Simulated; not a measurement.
The system is CrAgS2.

```
Ag Cr S
1.0
     1.74870    1.00961    6.82700
    -1.74870    1.00961    6.82700
     0.00000   -2.01922    6.82700
Ag Cr S
1 1 2
Direct
  0.84400 0.84400 0.84400
  0.00000 0.00000 0.00000
  0.26590 0.26590 0.26590
  0.72870 0.72870 0.72870
```

Program: an electronic-structure code. Alike in all runs: task band structure; potentials or basis all-electron LAPW, scalar-relativistic; spin collinear, ferromagnetic start; cell as given; k mesh 9 × 9 × 9; smearing fermi-dirac 0.05 eV; basis error allowed 0.002 eV/atom.

Problem. Order these runs on this cell by their band gap on the k mesh, lowest first.
A. level LDA; cutoff (eV) 266
B. level r2SCAN; cutoff (eV) 265
C. level PBE; cutoff (eV) 265

Solution. A (0.44 eV), C (0.76 eV), B (1.24 eV).

Caveats: a cell with one magnetic atom can't hold antiferromagnetic order, which such compounds often take.

A k mesh can miss the band edges.

Wall-clock times with 4 atoms in the input: LDA band structure, 3.7 min; PBE band structure, 4.4 min; r2SCAN band structure, 4.8 min. They ran on 4 threads of AMD EPYC 7571. Each time covers all that its run computed. The hosts were shared, so the times are rough. The program was a development build.
